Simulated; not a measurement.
Relaxed structure of propane on the (111) surface of CaF$_{2}$, one molecule per 51.8 Å² (the molecule's atoms stand last):

```xyz
47
Lattice="7.7348 0.0000 0.0000 -3.8674 6.6985 0.0000 0.0000 0.0000 29.3723" Properties=species:S:1:pos:R:3 pbc="T T T"
F     1.9337    3.3493    8.0000
F     3.8674    0.0000    8.0000
F    -1.9337    3.3493    8.0000
F     0.0000    0.0000    8.0000
Ca    1.9337    1.1164    8.7894
Ca    0.0000    4.4657    8.7894
Ca    5.8011    1.1164    8.7894
Ca    3.8674    4.4657    8.7894
F     3.8674    2.2328    9.5789
F     1.9337    5.5821    9.5789
F     0.0000    2.2328    9.5789
F    -1.9337    5.5821    9.5789
F     3.8674    4.4657   11.1577
F     5.8011    1.1164   11.1577
F     0.0000    4.4657   11.1577
F     1.9337    1.1164   11.1577
Ca    3.8670    2.2327   11.9526
Ca    1.9322    5.5816   11.9481
Ca    0.0002    2.2341   11.9478
Ca   -1.9326    5.5819   11.9482
F    -1.9373    3.3473   12.7453
F    -0.0007   -0.0002   12.7458
F     1.9369    3.3481   12.7501
F     3.8676    0.0038   12.7507
F    -1.9267    5.5747   14.3007
F    -0.0029    2.2434   14.2998
F     1.9256    5.5783   14.3039
F     3.8690    2.2345   14.3208
Ca   -1.9292    3.3523   15.1036
Ca   -0.0030   -0.0013   15.0914
Ca    1.9301    3.3524   15.1113
Ca    3.8683   -0.0028   15.1129
F    -0.0015    4.4651   15.9333
F     1.9126    1.1051   15.8932
F     3.8681    4.4827   15.9173
F     5.8170    1.1114   15.9166
C     2.3584    2.7994   18.8109
C     3.7149    2.1499   18.5433
C     3.7100    0.6373   18.7562
H     2.3796    3.8794   18.6086
H     1.5796    2.3456   18.1805
H     2.0485    2.6636   19.8569
H     4.4816    2.6121   19.1841
H     4.0224    2.3691   17.5104
H     4.6833    0.1923   18.5065
H     3.4833    0.3803   19.8009
H     2.9391    0.1594   18.1332
```

Method: DFT PBE+D3(BJ), scalar-relativistic, plane waves, PAW. Cutoff 420 eV; k points 3×3×1 on the computed 47-atom cell (Γ-centred); Gaussian smearing, width 0.05 eV; no spin polarisation. The cell repeats along c with a dipole correction in the vacuum.

The slab and the molecular layer are also computed alone at these places.

(1) How does the adsorption energy per molecule split into interaction and deformation?

(2) How much charge moves across the plane at z = 16.72 Å, midway between slab and molecule?

(3) How does the density difference (whole less rigid parts, positive where electrons gather), summed over the plane, run along c?

## Answers

(1) E_ads = -0.315 eV: interaction of the rigid parts -0.305 eV, deformation of the slab +0.007 eV, deformation of the molecule with its lateral interactions -0.016 eV.

(2) No net charge (under 0.01 e); half the integral of |Δρ| is 0.04 e.

(3) (z (Å), Δρ (e/Å)): (6.02, 0.000), (6.32, 0.000), (6.46, 0.000), (6.76, 0.000), (6.90, 0.000), (7.20, 0.000), (7.49, 0.000), (7.64, 0.000), (7.93, 0.000), (8.08, 0.000), (8.37, 0.000), (8.66, 0.000), (8.81, 0.000), (9.11, 0.000), (9.40, 0.000), (9.55, 0.000), (9.84, 0.000), (9.99, 0.000), (10.28, 0.000), (10.57, 0.000), (10.72, 0.000), (11.01, 0.000), (11.16, 0.000), (11.46, 0.000), (11.75, 0.000), (11.90, 0.000), (12.19, 0.000), (12.34, 0.000), (12.63, 0.000), (12.92, 0.000), (13.07, 0.000), (13.36, 0.000), (13.51, 0.000), (13.80, 0.000), (14.10, 0.000), (14.25, 0.001), (14.54, 0.001), (14.83, 0.001), (14.98, 0.001), (15.27, 0.002), (15.42, 0.001), (15.71, -0.003), (16.01, 0.003), (16.15, 0.008), (16.45, 0.006), (16.60, 0.007), (16.89, 0.009), (17.18, 0.011), (17.33, 0.011), (17.62, 0.007), (17.77, 0.003), (18.06, -0.005), (18.36, -0.012), (18.50, -0.012), (18.80, -0.006), (18.95, -0.004), (19.24, -0.004), (19.53, -0.005), (19.68, -0.005), (19.97, -0.005), (20.27, -0.003), (20.41, -0.002), (20.71, -0.001), (20.85, -0.001), (21.15, 0.000), (21.44, 0.000), (21.59, 0.000), (21.88, 0.000), (22.03, 0.000), (22.32, 0.000)

Wall-clock times, where recorded: PBE+D3(BJ) cell relaxation (3 atoms), 1.7 s; PBE+D3(BJ) single point (3 runs, 11 to 47 atoms), 4.3 to 43 s each; PBE+D3(BJ) relaxation (4 runs, 11 to 47 atoms), 28 s to 23 min each. They ran on 4 threads of various AMD EPYC, Arm Neoverse and Intel Xeon processors. Launch command of the longest: `dft run input.yaml --threads 4 --pin off --max-ram 10240MiB --backend cpu --events-out ev --progress --plain --runs-dir out`. The times give a sense of scale, and aren't a controlled comparison. The hosts were shared with other jobs. The program was a development build.
